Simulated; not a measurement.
Clean, relaxed (111) surface of InAs, space group F-43m (No. 216) (top face towards +c; held atoms: 1, 2, 3, 4, 5, 6, 7, 8):

```
CELL_PARAMETERS angstrom
8.64386 0.00000 0.00000
-4.32193 7.48580 0.00000
0.00000 0.00000 20.41105
ATOMIC_POSITIONS crystal
As 0.50000 0.00000 0.39194
As 0.50000 0.50000 0.39194
As 0.00000 0.00000 0.39194
As 0.00000 0.50000 0.39194
In 0.16667 0.83333 0.43517
In 0.16667 0.33333 0.43517
In 0.66667 0.83333 0.43517
In 0.66667 0.33333 0.43517
As 0.66667 0.83333 0.57516
As 0.66667 0.33333 0.57516
As 0.16667 0.83333 0.57516
As 0.16667 0.33333 0.57516
In 0.33333 0.66667 0.60791
In 0.33333 0.16667 0.60791
In 0.83333 0.66667 0.60791
In 0.83333 0.16667 0.60791
```

Theory: DFT PBE+D3(BJ), scalar-relativistic, plane waves, PAW. Plane waves to 420 eV, a k mesh through Γ of 3×3×1 on the computed 29-atom cell and Gaussian smearing (0.10 eV); no spin polarisation. The cell repeats along c with a dipole correction in the vacuum.

(CH3)3N is put on the top face, one molecule per 64.7 Å², and relaxed from 2 starts; the cell is lengthened along c to keep the vacuum. E_ads is per molecule, from the clean relaxed slab and the free relaxed molecule; negative means bound; no zero-point or thermal terms, forces under 0.04 eV/Å, and the free molecule is spin-polarised where open-shell. Heights count from the highest slab atom. Δp counts per cell along +c.

| start | E_ads (eV) | molecule | lowest atom's height (Å) | shortest contact | Δφ top (eV) | Δp (e·Å) |
| --- | --- | --- | --- | --- | --- | --- |
| random tilt, lowest atom H over a hollow As-In site | -0.35 | whole | 0.88 | H–In 3.13 Å | +0.54 | -0.099 |
| upright, lowest atom H over a hollow As-In site | -0.38 | whole | 1.21 | H–In 2.80 Å | +0.53 | -0.096 |

Each end is the local minimum that its start leads to.

Wall time of the runs, where recorded: PBE+D3(BJ) cell relaxation (2 atoms), 4.5 s on 8 threads; PBE+D3(BJ) single point (3 runs, 13 to 29 atoms), 5.3 to 28 s each on 4 threads; PBE+D3(BJ) relaxation (3 runs, 16 to 29 atoms), 54 s to 12 min each on 4 threads. They ran on AMD EPYC 7R13 (Zen 3) or Intel Xeon 6975P-C (Granite Rapids). Launch command of the longest: `dft run input.yaml --threads 4 --pin off --max-ram 10240MiB --backend cpu --events-out ev --progress --plain --runs-dir out`. Each time covers all that its run computed. The hosts were shared, and the program was a development build.
